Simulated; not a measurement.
**LaIrSi₃**

**The experiment.** The Crystallography Open Database holds a cell as deposited of tetragonal LaIrSi3 (space group I4mm), temperature not stated (1984): a, c = 4.278, 9.830 Å, 17.99 Å³/atom.

Computed with an electronic-structure code (plane waves, PAW, 420 eV cutoff): PBE, scalar-relativistic, no spin polarisation, 10×10×10 k-mesh, Gaussian smearing of 0.05 eV; PAW files: the program's generated set soft_2.

```cif
data_structure
_symmetry_space_group_name_H-M 'P 1'
_symmetry_Int_Tables_number 1
_cell_length_a 5.8048
_cell_length_b 5.8048
_cell_length_c 5.8048
_cell_angle_alpha 136.520
_cell_angle_beta 136.520
_cell_angle_gamma 63.177
_cell_volume 91.43
loop_
_atom_site_label
_atom_site_type_symbol
_atom_site_fract_x
_atom_site_fract_y
_atom_site_fract_z
_atom_site_occupancy
La1 La 0.99866 0.99866 0.00000 1
Si1 Si 0.76234 0.26234 0.50000 1
Si2 Si 0.26234 0.76234 0.50000 1
Si3 Si 0.41206 0.41206 0.00000 1
Ir1 Ir 0.65409 0.65409 0.00000 1
```

The chain of runs began from a cell as deposited in COD, expanded in volume.

The geometry was relaxed with PBE and stays fixed; the gap of the first row includes a band path, the others are on their meshes. A negative pressure means that the level wants a smaller cell.

| level | k-mesh | gap (eV) | P (GPa) | f electrons (Löwdin) | rough cost (core-min) |
| --- | --- | --- | --- | --- | --- |
| PBE | 10×10×10 | metal | 0.0 | 0.27 | – |
| PBE with spin–orbit coupling | 10×10×10 | metal | -0.1 | 0.26 | 2 |
| PBEsol | 10×10×10 | metal | -3.9 | 0.27 | 0.25 |

Problem. Give the gap and the pressure for r²SCAN (10×10×10, 500 eV).

Solution. Gap zero (metallic), pressure -1.2 GPa; cost about 30 core-seconds.

Problem. Give the gap and the pressure for LDA (10×10×10).

Solution. Gap zero (metallic), pressure -6.2 GPa; cost roughly 15 core-seconds.

**Why the levels differ.**

To first order a pressure P at this geometry moves the equilibrium volume by ΔV/V ≈ P/B0, with B0 = 123 GPa from PBE's equation of state: r²SCAN −1.22/122.7 = −1.0 %, about 18.1 Å³/atom; PBEsol −3.90/122.7 = −3.2 %, about 17.7 Å³/atom; LDA −6.19/122.7 = −5.0 %, about 17.4 Å³/atom (from 18.29). These are estimates, not relaxations.

The database's cell has 17.99 Å³/atom; among these estimates r²SCAN comes closest.

The pressures rise from LDA over PBEsol to PBE. The gradient terms favour an uneven density and so weaken the binding; PBEsol's are smaller than PBE's, and LDA has none.

**Comparison.** The computed cell (4.300, 9.889 Å, 18.29 Å³/atom) differs from the database's by +1.7 % in volume, about +0.5 % in length. PBE usually overestimates volumes by a few per cent. Spin–orbit coupling, left out, also moves the volume of such heavy elements' compounds.

Pressures are a third of the stress tensor's trace; costs are rough, on shared cores (Intel(R) Xeon(R) 6975P-C (Granite Rapids)).
